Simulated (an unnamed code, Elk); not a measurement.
**Deep levels in Tm**

```
Tm
1.0
     3.54260    0.00000    0.00000
    -1.77130    3.06798    0.00000
     0.00000    0.00000    5.57080
Tm
2
Direct
  0.33333 0.66667 0.25000
  0.66667 0.33333 0.75000
```

Atoms are numbered in the order listed.

The cell is COD entry 1540058, as deposited and not checked against the literature; nothing was relaxed.

Where the f shell is localised, expect the real compound to differ from this run without U.

Runs of this kind can end on a higher state of the open shell or of the magnetic order, so this needn't be the ground state of the method.

Theory: DFT, PBE, all-electron APW+lo, Dirac cores, scalar-relativistic bands (Elk 11.2.3 with local patches).

Settings: a Γ-centred 9×9×5 k mesh, Fermi–Dirac smearing of 0.0272 eV, R·Kmax = 8 on the mean sphere radius, lmax = 10, spin-polarised from start moments Tm1 up, Tm2 up, ending with a cell moment of 2.16 μB; the unnamed code's LAPW agrees with Elk's plain run of this crystal in finding no gap and within 0.2 μB a magnetic atom in the moment (where the two part, Elk's levels and gaps are left out).

Levels are Kohn–Sham eigenvalues in eV below the Fermi level. Cores are solved by the Dirac equation on point nuclei, without Breit or QED terms; the bands are scalar-relativistic. These are initial-state values: measured binding energies are usually larger (except deep s levels of the heaviest atoms), while splittings and shifts carry over better.

Task: List the core levels of Tm1.

Result: 1s 59217.9, 2s 9983.6, 2p1/2 9514.8, 2p3/2 8534.6, 3s 2242.6, 3p1/2 2036.5, 3p3/2 1829.54, 3d3/2 1478.46, 3d5/2 1433.23, 4s 440.35, 4p1/2 357.50, 4p3/2 310.73, 4d3/2 174.52, 4d5/2 166.00.

Task: What are the spin–orbit splittings of the core shells of Tm1?

Result: 2p 980.2 eV, 3p 207.0 eV, 3d 45.2 eV, 4p 46.8 eV, 4d 8.5 eV.

Wall times with 2 atoms in the input: unnamed code, 7.7 min, on one thread (processor not recorded). The unnamed code was a development build.
